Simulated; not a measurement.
# Relaxation of ZrSiS, part 2 of 2

The start is ZrSiS, a known structure type filled with other elements, at an estimated volume. Where does it settle when we relax cell and atoms, and what is it like there?

DFT, PBE, no spin polarisation, plane waves, PAW. Relaxing cell and atoms. Earlier steps stand in the parts before.

## Step 3: The output, continued: semilocal partner

The log, continued:

```text
SCF iter   4: F=—  HF=-11450.802071 eV  |F-HF|=—  |Δ(HF+E_count)|=   1.32e-4  S|Δr|=    0.00e0  Δρ=2.20e-5  dr2=4.42e-7  ethr=1.36e-9  ⟨swp⟩=9.0  Hψ=9866  notcnv=0
SCF iter   5: F=-11450.802071 eV  HF=-11450.802071 eV  |F-HF|=8.18e-9  |Δ(HF+E_count)|=   1.32e-7  S|Δr|=    0.00e0  Δρ=4.48e-6  dr2=1.93e-8  ethr=1.00e-9  ⟨swp⟩=6.0  Hψ=7726  notcnv=0
SCF 4 converged in 5 iterations: F = -11450.802071 eV  dr2 = 1.93e-8
relax step   4: F+E_penalty+E_count = -11450.80207099 eV  Δ(F+E_penalty+E_count) = -2.516e-3 eV  max|allowed force component| = 3.900e-2 eV/Å  Δτ_max = 0.0132 Å  P = +0.042 GPa  Ω = 102.797 Å³  energy of the carried Pulay correction = -9.978e-4 eV  (5 SCF iters, dr2 threshold 6.00e-7 eV, accepted)
Crystal: 6 atoms, lattice volume = 102.779 Å³
iter 1 solved again at ethr=1.68e-7 eV; its pass at ethr=3.10e-3 eV (dr2=7.38e-5 eV) is discarded
SCF iter   1: F=—  HF=-11450.802384 eV  |F-HF|=—  |Δ(HF+E_count)|=         —  Δρ=2.86e-4  dr2=8.20e-5  ethr=1.68e-7  ⟨swp⟩=2.4  Hψ=6635  notcnv=0
preconditioner: auto → Resta (q_TF=auto, 2.369 Å⁻¹)  ε∞=7.5  [insulator: Δε(μ)=0.164 eV  Ē_g=7.592 eV  σ=0.142 eV  W_gap=0.75  n_scr=26 (ndim 8)  ℏωp=19.4 eV  f_vac=0.000  D(μ)=0.65/eV (n_scr^D=2)  ε∞_Penn≈7.5]
SCF iter   2: F=—  HF=-11450.802509 eV  |F-HF|=—  |Δ(HF+E_count)|=   1.25e-4  S|Δr|=    0.00e0  Δρ=1.57e-4  dr2=2.11e-5  ethr=1.68e-7  ⟨swp⟩=1.9  Hψ=1438  notcnv=0
SCF iter   3: F=—  HF=-11450.802506 eV  |F-HF|=—  |Δ(HF+E_count)|=   3.44e-6  S|Δr|=    0.00e0  Δρ=2.67e-5  dr2=1.23e-6  ethr=4.79e-8  ⟨swp⟩=2.4  Hψ=1907  notcnv=0
SCF iter   4: F=-11450.802505 eV  HF=-11450.802505 eV  |F-HF|=7.29e-9  |Δ(HF+E_count)|=   1.13e-7  S|Δr|=    0.00e0  Δρ=7.28e-6  dr2=5.59e-8  ethr=5.81e-10  ⟨swp⟩=9.2  Hψ=8511  notcnv=0
SCF 5 converged in 4 iterations: F = -11450.802505 eV  dr2 = 5.59e-8
relax step   5: F+E_penalty+E_count = -11450.80250549 eV  Δ(F+E_penalty+E_count) = -4.345e-4 eV  max|allowed force component| = 2.617e-3 eV/Å  Δτ_max = 0.0053 Å  P = +0.016 GPa  Ω = 102.779 Å³  energy of the carried Pulay correction = -9.950e-4 eV  (4 SCF iters, dr2 threshold 2.56e-7 eV, accepted)
Basis set: ecut = 420 eV, 1975 PW (Γ), exchange–correlation on 48×48×120 points (8 copies of the dense FFT grid, shifted against one another)
Initial wavefunctions: pseudopotential atomic-orbital guess (no wavefunctions were taken with the density)
iter 1 solved again at ethr=2.29e-7 eV; its pass at ethr=3.10e-3 eV (dr2=1.01e-4 eV) is discarded
SCF iter   1: F=—  HF=-11450.803700 eV  |F-HF|=—  |Δ(HF+E_count)|=         —  Δρ=7.26e-5  dr2=6.21e-7  ethr=2.29e-7  ⟨swp⟩=3.1  Hψ=9167  notcnv=0
preconditioner: auto → Resta (q_TF=auto, 2.369 Å⁻¹)  ε∞=7.5  [insulator: Δε(μ)=0.165 eV  Ē_g=7.592 eV  σ=0.142 eV  W_gap=0.75  n_scr=26 (ndim 8)  ℏωp=19.4 eV  f_vac=0.000  D(μ)=0.65/eV (n_scr^D=2)  ε∞_Penn≈7.5]
SCF iter   2: F=—  HF=-11450.803844 eV  |F-HF|=—  |Δ(HF+E_count)|=   1.44e-4  S|Δr|=    0.00e0  Δρ=3.80e-5  dr2=1.60e-7  ethr=1.41e-9  ⟨swp⟩=2.0  Hψ=2165  notcnv=0
SCF iter   3: F=—  HF=-11450.803846 eV  |F-HF|=—  |Δ(HF+E_count)|=   1.77e-6  S|Δr|=    0.00e0  Δρ=2.32e-6  dr2=2.21e-9  ethr=3.63e-10  ⟨swp⟩=2.0  Hψ=2247  notcnv=0
SCF iter   4: F=—  HF=-11450.803846 eV  |F-HF|=—  |Δ(HF+E_count)|=   3.42e-9  S|Δr|=    0.00e0  Δρ=5.55e-7  dr2=2.54e-10  ethr=5.02e-12  ⟨swp⟩=2.2  Hψ=1914  notcnv=0
SCF iter   5: F=-11450.803846 eV  HF=-11450.803846 eV  |F-HF|=5.46e-12  |Δ(HF+E_count)|=  2.44e-10  S|Δr|=    0.00e0  Δρ=1.07e-7  dr2=2.01e-11  ethr=1.00e-12  ⟨swp⟩=6.0  Hψ=5757  notcnv=0
SCF 6 converged in 5 iterations: F = -11450.803846 eV  dr2 = 2.01e-11
relax step   6: F+E_penalty+E_count = -11450.80384575 eV  Δ(F+E_penalty+E_count) = -1.340e-3 eV  max|allowed force component| = 2.367e-3 eV/Å  Δτ_max = 0.0000 Å  P = +0.029 GPa  Ω = 102.779 Å³  stress off target by 4.69e-2 GPa  SCF on the basis re-selected at this cell (its energy is not comparable with the rows above)  (5 SCF iters)
basis re-selected at this cell: Δ(F+E_penalty+E_count) = -1.340e-3 eV, ΔP = +0.013 GPa vs the last step (what re-selecting the basis moved, of the pressure what is left beyond the Pulay correction that the steps carried, after the strain that the cell walked since its last selection, with what the two solves' SCF thresholds leave and, on support functions, any second-order correction that the steps lacked; it is no measure of the basis error at this ecutwfc). The dense FFT grid was sized anew with the basis: this SCF ran on 24×24×60 points, the steps before it on 24×24×54, so part of this shift can come from that change (see relax.cell in the input reference). This SCF's stress stands 4.69e-2 GPa from its target on what of the cell is left free (relax.cell.stress_tol is 5.00e-2 GPa) and its largest allowed force component is 2.37e-3 eV/Å (relax.f_tol is 1.00e-2 eV/Å): within both
SCF converged after 5 iterations
Stability not checked: this state was not tested for a lower state beside it, because cold or Methfessel-Paxton smearing, or corrected tetrahedra, fill the levels in a way that the test cannot read (fill_not_monotonic; see scf.lower_state_search)
Free energy (F): -11450.803846 eV
Harris-Foulkes:  -11450.803846 eV  (|F-HF|=5.46e-12)
Internal energy: -11450.807170 eV  (E = F + TS)
E sigma→0 (E₀):  -11450.804954 eV
Entropy (-TS):   0.003324 eV (0.554 meV/atom)
Fermi energy:    12.602099 eV
Step filling:    the computed levels leave a gap of 0.0562 eV = 0.4 smearing widths at the electron count; against every level under it full and every level over it empty, smearing changes F+E_penalty+E_count by +0.281 meV and its σ→0 estimate by -0.827 meV
--- Per-component energies (eV) ---
  E_band       = -136.499742
  E_kinetic    = 967.483218
  E_local      = -1614.279075  (includes V_loc(G=0)·N_el)
  E_nonlocal   = 265.362966
  E_hartree    = 538.618152
  E_xc         = -633.446767
  E_vxc        = -657.863607  (∫ρ·V_xc dr)
  E_paw        = -8133.386469  (= ΣΔE_a)
  E_vpaw       = -174.439572  (= ΣTr[D̂ρ^β])
  E_aug_tail   = 0.000064  (compensation charges beyond the density's cutoff)
  E_ewald      = -2841.159259
  E_smearing   = 0.003324  (= −TS)
  E_closure    = -0.000000  (closes the sum)
  Σ components = -11450.803846   (vs F -11450.803846, Δ=0.00e0)
--- Forces (eV/Å), atoms counted from 1 ---
  atom   1  Zr     0.00000000     0.00000000    -0.00236656
  atom   2  Zr     0.00000000     0.00000000     0.00236656
  atom   3  S      0.00000000     0.00000000    -0.00083088
  atom   4  S      0.00000000     0.00000000     0.00083088
  atom   5  Si     0.00000000     0.00000000    -0.00000000
  atom   6  Si     0.00000000     0.00000000     0.00000000
  max |Σ_I F_I| component: 0.00e0 eV/Å
--- Stress (GPa, compression-positive) ---
        0.019995       0.000000       0.000000
        0.000000       0.019995       0.000000
        0.000000       0.000000       0.046874
  P = ⅓ Tr σ = 0.0290 GPa (0.290 kbar)
--- Band table (eV; the first three rows and the last of 45) ---
  k-point 0: bands = ["-36.9487", "-36.9473", "-15.0601", "-15.0085", "-14.9212", "-14.9212", "-14.9162", "-14.9162", "-2.2610", "-0.8773", "0.9007", "6.7939", "7.4339", "8.7083", "8.7083", "9.4034", "10.0436", "10.0436", "10.3440", "10.3904", "10.3904", "11.2638", "12.8070", "13.3306", "13.8353", "13.8353", "13.8664", "14.0811"]
  k-point 1: bands = ["-36.9486", "-36.9475", "-15.0541", "-15.0147", "-14.9208", "-14.9208", "-14.9166", "-14.9166", "-2.2285", "-0.9399", "0.9300", "6.4332", "8.1440", "8.7284", "8.7284", "9.4583", "9.9607", "9.9607", "10.2311", "10.4388", "10.4388", "10.6554", "13.0725", "13.5201", "13.8919", "13.9284", "13.9284", "14.0524"]
  k-point 2: bands = ["-36.9484", "-36.9476", "-15.0450", "-15.0238", "-14.9203", "-14.9203", "-14.9171", "-14.9171", "-2.1933", "-1.0039", "0.9581", "6.2406", "8.7499", "8.7499", "9.1680", "9.5299", "9.5883", "9.8900", "9.8900", "10.1059", "10.4739", "10.4739", "13.7283", "13.7346", "13.9336", "14.0076", "14.0308", "14.0308"]
  k-point 44: bands = ["-36.9195", "-36.9195", "-15.1161", "-15.1161", "-15.1118", "-15.1118", "-14.9729", "-14.9729", "-0.8433", "-0.8433", "5.3341", "5.3341", "6.3682", "6.3682", "6.4359", "6.4359", "8.7063", "8.7063", "8.9068", "8.9068", "10.3838", "10.3838", "13.7213", "13.7213", "15.5334", "15.5334", "15.8308", "15.8308"]
--- Relaxed structure (5 steps of the walk, 5 accepted, 1 SCFs on fresh bases) ---
  F+E_penalty+E_count = -11450.80384575 eV   max|allowed force component| = 2.367e-3 eV/Å   (the final SCF, on the basis selected at the relaxed cell)
  cell:  # Å, volume = 102.7793 Å³
    - [3.5507447433280093, 1.8421838323366918e-35, 0.0]
    - [1.8421838323366918e-35, 3.5507447433280093, 0.0]
    - [0.0, 0.0, 8.152051090005719]
  atoms:
    - { symbol: Zr, position: [2.570545411614062e-35, 0.5000000000000001, 0.26863077961789494] }
    - { symbol: Zr, position: [0.5000000000000001, 4.9982827448051186e-36, 0.7313692203821053] }
    - { symbol: S, position: [1.970751482237447e-35, 0.5000000000000001, 0.6220566992345787] }
    - { symbol: S, position: [0.5000000000000001, 7.56882815641918e-36, 0.3779433007654214] }
    - { symbol: Si, position: [-5.226775670281924e-35, -9.568141254341228e-36, 0.0] }
    - { symbol: Si, position: [0.5000000000000001, 0.5000000000000001, 0.0] }
--- Löwdin populations: 6 sites ---
  site symbol       q [e]
     0     Zr     11.5051
     1     Zr     11.5051
     2      S      6.2608
     3      S      6.2608
     4     Si      4.0933
     5     Si      4.0933
  spilling = 0.006401 (of n_electrons = 44.000000)
--- Bader charges: 6 sites ---
  site symbol  charge [e]  shift [e]
     0     Zr      1.6953     0.0005
     1     Zr      1.6953     0.0005
     2      S     -1.1384     0.0005
     3      S     -1.1384     0.0005
     4     Si     -0.5570     0.0000
     5     Si     -0.5570     0.0000
  estimated error of the sums over rays = 7.3e-4 e
```

It took 38 s on 2 threads of Arm Neoverse V2, shared host; peak memory 0.45 GiB.

Step by step:

```
step  energy from step 1 (eV/cell)  largest force component (eV/Å)  pressure (GPa)  volume (Å³)
   1                        0.0000                          1.5719            9.90        96.68
   2                       -0.2113                          0.9846           -2.01       104.18
   3                       -0.2926                          0.1327           -0.74       103.27
   4                       -0.2951                          0.0390            0.04       102.80
   5                       -0.2956                          0.0026            0.02       102.78
   6                       -0.2969                          0.0024            0.03       102.78
```

Step 1 is the start. Step 6 repeats the geometry before on a plane-wave basis chosen anew for that cell, so the energy can jump there without any move; the table keeps such jumps.

| input's cell | before | after | change |
| --- | --- | --- | --- |
| a (Å) | 3.512 | 3.551 | +1.1 % |
| b (Å) | 3.512 | 3.551 | +1.1 % |
| c (Å) | 7.838 | 8.152 | +4.0 % |
| volume (Å³/atom) | 16.11 | 17.13 | +6.3 % |

The largest move, 0.05 Å, apart from the change of the cell, is shared by several atoms, Zr1 among them.

## Step 4: Total and projected density of states

States per cell by energy window, from dos.tsv and pdos.tsv (tetrahedra; eV from the Fermi level):

```
from    to  total   S p  Si s  Si p  Zr d
-8.0  -7.0   0.79  0.03  0.39  0.22  0.12
-7.0  -6.0   2.46  1.30  0.22  0.33  0.43
-6.0  -5.0   2.40  1.32  0.13  0.36  0.39
-5.0  -4.0   3.99  2.18  0.16  0.55  0.87
-4.0  -3.0   4.95  2.68  0.10  0.91  1.07
-3.0  -2.0   3.32  0.74  0.07  1.32  1.06
-2.0  -1.0   2.79  0.57  0.05  0.94  1.12
-1.0   0.0   0.92  0.12  0.04  0.24  0.48
 0.0   1.0   1.88  0.18  0.04  0.19  1.30
```

The bands computed are complete only to about 1.4 eV above the Fermi level.

## Step 5: How the electrons are shared

By element, from the tables in the log (a charge is positive for electrons lost): Löwdin charges also hold the electrons that the projection spills.

```
element  atoms  Bader charge (e)  Bader volume (Å³)  Löwdin charge (e)
     Zr      2             +1.70               13.3              +0.50
      S      2             -1.14               20.7              -0.26
     Si      2             -0.56               17.4              -0.09
```

Löwdin charges rest on a small set of atomic orbitals that misses 0.6 % of the electrons, so they need not add up to the cell's charge and can differ from Bader's even in sign.

## Step 6: Real-space fields

Maps in the plane spanned by b and c at height 0.000 along a (axes of the input's cell), one cell: b runs left to right (11 points from zero), c bottom to top (25 points), 90° apart. These are the smooth PAW fields, not the true ones near the nuclei.

Valence density. Ten steps from '0' (0.05 e/Å³) to '9' (4.04 e/Å³), finer at the low end (step k begins (100^(k/10) - 1)/99 of the way up):
```
23443223443
44432112344
44321001234
33321001233
32222222222
22233443322
22345665432
23467777643
23467447643
12467557642
01357777531
00245665420
00124444210
00122332210
11123443211
22246886422
22369999632
22479999742
22479999742
33368998633
33445665443
44443333444
45543333455
23443333443
02443223442
```

ELF. Ten even steps from '0' (0.03) to '9' (0.92):
```
32453113542
77641001467
98731001378
87520000257
54211111124
22245665422
12588888852
13798558973
13897007983
02796006972
01689889861
00379999730
00037887300
00001221000
00001111000
11016886101
11058778501
11178118711
21178448711
53148888413
87423443247
99841001489
77874114787
33674224763
62464224642
```

Atoms within 0.2 Å of the plane, in fractions of b and c: Zr at (0.50, 0.27), S at (0.50, 0.62), Si at (1.00, 0.00).

At the density minimum on some short contacts:

```
contact  length (Å)  minimum at (fraction)  density (e/Å³)   ELF
 Zr1–S4       2.664                   0.47           0.334  0.23
```

## Step 7: Outcome

The summary covers parts 1 to 2.

```
                                                 quantity                                                                      value
                                                    moves                                                                          4
                                            energy gained                                                              49.3 meV/atom
                                             largest move                                                                0.05 Å (Zr)
                     space group (0.01 Å), before / after                                                            P4/nmm / P4/nmm
                                                     cell  a = 3.551 Å, b = 3.551 Å, c = 8.152 Å, α = 90.00°, β = 90.00°, γ = 90.00°
                                                   volume                                                     17.13 Å³/atom (+6.3 %)
                                      pressure at the end                                                                   0.03 GPa
           formation energy (elements from separate runs)                                                              -1.23 eV/atom
                                                character                                                                      metal
density of states, mean within 0.25 eV of the Fermi level                                                        0.4 per eV per cell
                                            Bader charges                                              Zr +1.70, S -1.14, Si -0.56 e
```

The volume grew by 6.3 %, and the largest move of an atom is 0.05 Å apart from the change of the cell; the energy fell by 49.3 meV per atom. The run held to 16 symmetry operations, so a lower structure without them is not ruled out. The cell is metallic; within 0.25 eV of the Fermi level the density of states averages 0.4 per eV per cell, mostly Zr d (68 %) and Si p (12 %), but it varies sharply: 0.068 at the Fermi level itself, on this mesh. Against the elements' reference phases (Zr hcp, alpha-S8 (Fddd), Si diamond; separate runs with the same functional) the formation energy is -1.23 eV per atom, which says nothing yet of rival compounds. By Bader's partition Zr gives up most (+1.70 e) and S takes most (-1.14 e).

Against the measured lattice constant c of ZrSiS, 8.0578 Å (293 K; “Dirac Cone Protected by Non-Symmorphic Symmetry and 3D Dirac Line Node in ZrSiS”, 2015, arxiv:1509.00861), the calculated 8.152 Å is off by +1.2 %. 2 values of this kind are on record (8.055 to 8.0578 Å); this one was drawn at random among those near their median, those with a stated uncertainty first. The calculation has no thermal expansion or zero-point motion, which count for tenths of a per cent.
